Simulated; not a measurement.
Task: band-curvature effective masses by finite differences of TlF, space group I4/mmm, with the DFT code, driven from Python. Give the script and its output. Level of theory (first run): PBEsol, PAW, cutoff 450 eV, 6×6×6 k-points, fixed occupations.

```
Tl F
1.0
    -1.90200    1.90200    3.06000
     1.90200   -1.90200    3.06000
     1.90200    1.90200   -3.06000
Tl F
1 1
Direct
  0.00000 0.00000 0.00000
  0.50000 0.50000 0.00000
```

`mass.py`:
```python
"""Band curvature masses of TlF."""

import dft as az
import numpy as np

FUNCTIONAL = "pbesol"
CUTOFF = 450
OCCUPATIONS = "fixed"

system = (
    az.Lattice.of((-1.902, 1.902, 3.06), (1.902, -1.902, 3.06), (1.902, 1.902, -3.06))
    .atom("Tl", (0.0, 0.0, 0.0))
    .atom("F", (0.5, 0.5, 0.0))
)

job = (
    system.calculation()
    .functional(FUNCTIONAL)
    .basis(CUTOFF)
    .kpoints(6, center="gamma")
    .occupations(OCCUPATIONS)
)
# find the band extrema among the mesh points first
out = job.band_table().run(threads=1, pin="off")
data = out.report
levels = np.array(data["eigenvalues_ev"])
filled = round(data["n_electrons"] / 2)
edges = {"top filled band": (filled - 1, levels[:, filled - 1].argmax()), "lowest empty band": (filled, levels[:, filled].argmin())}
gap = levels[:, filled].min() - levels[:, filled - 1].max()
print(f"gap on the mesh {gap:.3f} eV")
if gap <= 0.05:
    print("no gap: band-edge masses have no meaning here")
    edges = {}
reciprocal = 2 * np.pi * np.linalg.inv(out.lattice.cell_ang).T
step = 0.04  # 1/A

# second differences give the curvature tensor; masses are hbar^2/m_e = 7.61996 eV A^2 over its eigenvalues
pairs = [(0, 1), (0, 2), (1, 2)]
moves = [sign * axis for axis in np.eye(3) for sign in (-1, 1)]
moves += [s1 * np.eye(3)[i] + s2 * np.eye(3)[j] for i, j in pairs for s1 in (1, -1) for s2 in (1, -1)]
for name, (band, index) in edges.items():
    together = int(np.sum(np.abs(levels[index] - levels[index, band]) < 2e-3))
    print(name, "at k =", np.round(data["kpoints_frac"][index], 4), f"E = {levels[index, band]:.4f} eV, degeneracy {together}")
    centre = np.array(data["kpoints_frac"][index]) @ reciprocal
    points = [centre] + [centre + step * move for move in moves]
    table = job.band_structure(points, intervals=1, cartesian=True).run(threads=1, pin="off").band_structure().channels[0].eigenvalues_ev
    if together > 1:
        level = np.flatnonzero(np.abs(levels[index] - levels[index, band]) < 2e-3)
        along = (table[1, level] + table[2, level] - 2 * table[0, level]) / step ** 2
        print("  degenerate level, no single mass tensor; masses of its branches along x:", np.round(7.61996 / along, 3), "m_e")
        continue
    e = table[:, band]
    hessian = np.diag((e[1:7:2] + e[2:7:2] - 2 * e[0]) / step ** 2)
    for (i, j), (pp, pm, mp, mm) in zip(pairs, e[7:].reshape(3, 4)):
        hessian[i, j] = hessian[j, i] = (pp - pm - mp + mm) / (4 * step ** 2)
    curvatures, axes = np.linalg.eigh(hessian)
    slope = (e[2:7:2] - e[1:7:2]) / (2 * step)
    print("  slope (eV A):", np.round(slope, 3) + 0.0, "" if np.abs(slope).max() < 0.05 else "- no extremum here, so these are local curvatures and no band-edge masses")
    for curvature, axis in zip(curvatures, axes.T):
        print(f"  principal mass {7.61996 / curvature:8.3f} m_e along", np.round(axis, 2) + 0.0)
```

```console
$ python mass.py
gap on the mesh 1.924 eV
top filled band at k = [ 0.  -0.5  0. ] E = 5.1767 eV, degeneracy 1
  slope (eV A): [0. 0. 0.]
  principal mass   -0.206 m_e along [-0.92  0.   -0.39]
  principal mass   -0.948 m_e along [ 0. -1.  0.]
  principal mass   -2.163 m_e along [-0.39  0.    0.92]
lowest empty band at k = [ 0.  -0.5  0. ] E = 7.1002 eV, degeneracy 1
  slope (eV A): [0. 0. 0.]
  principal mass    0.505 m_e along [ 0.49  0.   -0.87]
  principal mass    0.479 m_e along [0. 1. 0.]
  principal mass    0.152 m_e along [-0.87  0.   -0.49]
```

Spin-orbit coupling, left out here, can change this gap by several tenths of an eV, and inverted bands can meet off the mesh. The starting cell is as deposited in a crystallographic database; the results hold for this polymorph, which needn't be the stable one. Levels are Kohn-Sham eigenvalues on this mesh, without spin-orbit coupling. The masses are finite-difference curvatures at extrema found on a coarse mesh, which needn't be the true band edges; a step that is long against the gap makes them too heavy. Negative values are curvatures of valence bands (the hole mass is their size). Spin-orbit coupling is left out, and light masses scale with the Kohn-Sham gap. The whole script took 3.7 s on 1 thread of Arm Neoverse V2 (shared host), peak memory 0.36 GiB.

(Lines on the test bed's own set-up are left out of the output.)
